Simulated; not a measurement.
SiC (Moissanite 3C) under changes of volume

One of the cells (10.346 Å³/atom); the others are scaled copies at fixed shape and fractional positions:

```
Si C
1.0
     0.00000    2.17900    2.17900
     2.17900    0.00000    2.17900
     2.17900    2.17900    0.00000
Si C
1 1
Direct
  0.00000 0.00000 0.00000
  0.75000 0.75000 0.75000
```

* Program: an electronic-structure code
* Functional: HSE06
* Potentials or basis: built-in PAW
* Cutoff: 420 eV (not typed: the program's choice for these potentials)
* k mesh: 5 × 5 × 5
* Occupations: fermi-dirac, width 0.05 eV
* Spin: no spin polarisation

```csv
volume (Å³/atom),energy over the lowest point (meV/atom),pressure (GPa)
9.725,24.17,14.6
9.932,9.20,8.7
10.139,1.29,3.5
10.346,0.00,-1.3
10.553,4.56,-5.7
10.760,14.52,-9.6
10.967,?,?
```

Task: What does the run at 10.967 Å³/atom give?

Result: Energy over the lowest point 29.22 meV/atom; pressure -13.2 GPa.

Worked out: A Birch-Murnaghan fit of order 3 (a polynomial in V^(-2/3)) to the other rows has its minimum at 10.29 Å³/atom with B0 = V·E''(V) = 234 GPa and B' = 3.7. It gives 29.39 meV/atom at 10.967 Å³/atom, against the run's 29.22, and -dE/dV = -13.3 GPa, against -13.2.

Energies are extrapolated to zero smearing.

Caveats: all runs use coarse meshes; the PAW data sets come from PBE, with cores solved anew for the run's functional, which leaves a small shift of forces and pressure; the thresholds are loose for stress.

Timing: 7 timed runs behind this (HSE06 single point; inputs of 2 atoms) needed 3.9 to 5 s of wall time each (median 4 s), on 2 threads of Arm Neoverse V1. Launch command: `dft run input.yaml --threads 2 --pin off --max-ram 5632MiB --backend cpu --events-out ev --progress --plain --runs-dir out`. The hosts were shared, and the program was a development build.
